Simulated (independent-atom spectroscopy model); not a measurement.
Calculated thin-foil intensities (RBEB ionisation, xraylib yields and rates) for an ideal detector. Only a fixed set of main lines is modelled (Kα, Kβ; from Sc Lℓ, Lη, Lα, Lβ1-4,6,15, Lγ1-3; from Gd Mα and Mβ, which are rough), and Siegbahn partners within 80 eV are merged at their weighted mean. Lines under 0.5 % are left out. Conditions: 300 keV beam, spectrum up to 40 keV.

Q: Every element of the compound shows at least one peak. Which elements are present, and in what ratio?

```csv
energy (keV),relative intensity
1.487,100.0
1.554,1.3
1.740,52.8
1.836,1.5
1.979,49.5
2.052,19.2
5.177,1.3
5.843,30.6
6.438,2.0
6.457,13.6
6.571,3.0
6.844,5.1
7.484,2.4
7.784,1.2
8.041,1.6
9.167,32.9
10.510,2.1
10.708,12.4
10.868,2.5
10.919,6.0
12.513,2.4
12.841,0.53
12.924,0.68
```

In this model the signal per atom, relative to the largest, is 0.505 for the peak at 1.487, 0.534 for the peak at 1.740, 1.00 for the peak at 1.979, 0.618 for the peak at 5.843.

A: EuAl₄Si₂Ir. Assignments: 1.487 Al Kα1,2, 1.554 Al Kβ1,3, 1.740 Si Kα1,2, 1.836 Si Kβ1,3, 1.979 Ir Mα1,2, 2.052 Ir Mβ, 5.177 Eu Lℓ, 5.843 Eu Lα1,2, 6.438 Eu Lβ4, 6.457 Eu Lβ1, 6.571 Eu Lβ3, 6.844 Eu Lβ2,15, 7.484 Eu Lγ1, 7.784 Eu Lγ2,3, 8.041 Ir Lℓ, 9.167 Ir Lα1,2, 10.510 Ir Lβ4, 10.708 Ir Lβ1, 10.868 Ir Lβ3, 10.919 Ir Lβ2,15, 12.513 Ir Lγ1, 12.841 Ir Lγ2, 12.924 Ir Lγ3. Intensity over signal per atom gives Al 100.0/0.505 ≈ 200, Si 52.8/0.534 ≈ 99, Ir 49.5/1.00 ≈ 49, Eu 30.6/0.618 ≈ 49, in the ratio 4 : 2 : 1 : 1.
